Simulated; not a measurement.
Input of a run:

The input input.yaml:

```yaml
crystal:
  lattice:
    - [3.044, 0.0, 0.0]
    - [0.0, 3.044, 0.0]
    - [0.0, 0.0, 3.044]
  atoms:
    - { symbol: Rh, position: [0.5, 0.5, 0.5], spin: 0.6 }
    - { symbol: Mn, position: [0.0, 0.0, 0.0], spin: 4.0 }
hamiltonian:
  xc: pbesol
  pseudopotentials: { kind: paw }
magnetization:
  spin_polarized: true
kpoints:
  mp_grid: { grid: [9, 9, 9] }
scf:
  occupations: { method: gaussian, width: 0.05 }
output:
  forces: true
  stress: true
  eigenvalues: true
  write_density: true
  write_potential: true
  elf: true
  volumetric_format: npy
```

Potentials or basis: built-in PAW.

Launch:

```console
$ dft run input.yaml --threads 2 --pin off --max-ram 5632MiB --backend cpu --events-out ev --progress --plain --runs-dir out
```

Problem. Predict the pressure.

Solution. -10.2 GPa.

Problem. Estimate the absolute moment.

Solution. 4.14 μB per cell.

Caveat: the PAW data sets come from PBE, with cores solved anew for the run's functional, which leaves a small shift of forces and pressure.

The PBEsol single point behind this (2 atoms in its input) took 2.7 s on 2 threads of Arm Neoverse V2, with a peak memory of 0.33 GiB. The host was shared, so the time is rough. The program was a development build.
